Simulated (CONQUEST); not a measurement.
ScF3:

```
Sc F
1.0
     4.01245    0.00000    0.00000
     0.00000    4.01245    0.00000
     0.00000    0.00000    4.01245
Sc F
1 3
Direct
  0.00862 0.99597 0.00263
  0.51843 0.00148 0.99940
  0.00044 0.51267 0.98733
  0.99442 0.00562 0.50206
```

The cell isn't the ideal one: atoms moved at random, drawn with an rms of 0.05 Å.

Base run:

| Quantity | Value |
| --- | --- |
| Program | CONQUEST 1.3 |
| Functional | PBE |
| Potentials or basis | PseudoDojo NC PBE, DZP, multi-site functions of range 10 bohr, grid cutoff 150 Ha |
| k mesh | 7 × 7 × 7 |
| Occupations | fermi-dirac, width 0.05 eV |
| Spin | no spin polarisation |

Its results: band gap on the k mesh 6.07 eV, indirect (least direct gap 6.59 eV); pressure 4.9 GPa; largest force 0.846 eV/Å.

Q: After a change of settings the same cell gave: band gap on the k mesh 6.15 eV, indirect (least direct gap 6.66 eV); pressure 4.9 GPa; largest force 0.853 eV/Å. Which change was it?
A. potentials or basis from PseudoDojo NC PBE, DZP, multi-site functions of range 10 bohr, grid cutoff 150 Ha to PseudoDojo NC PBE, DZP, multi-site functions of range 3 bohr, grid cutoff 150 Ha
B. potentials or basis from PseudoDojo NC PBE, DZP, multi-site functions of range 10 bohr, grid cutoff 150 Ha to PseudoDojo NC PBE, DZP, multi-site functions of range 8 bohr, grid cutoff 150 Ha
C. potentials or basis from PseudoDojo NC PBE, DZP, multi-site functions of range 10 bohr, grid cutoff 150 Ha to PseudoDojo NC PBE, DZP, multi-site functions of range 5 bohr, grid cutoff 150 Ha

A: B.

Caveats: multi-site functions contract the basis, which raises the energy a little and makes forces and stress less exact; an odd mesh through Γ misses points on the zone boundary, where band edges often lie; the basis of atomic orbitals isn't converged, which shifts pressures, moduli and gaps.

Run times: 5 timed runs behind this (PBE single point) took 37 s to 1.7 min of wall time each (median 61 s), on one thread of Intel Xeon Platinum 8488C (Sapphire Rapids). Launch command: `Conquest`. The hosts were shared, so the times are rough.
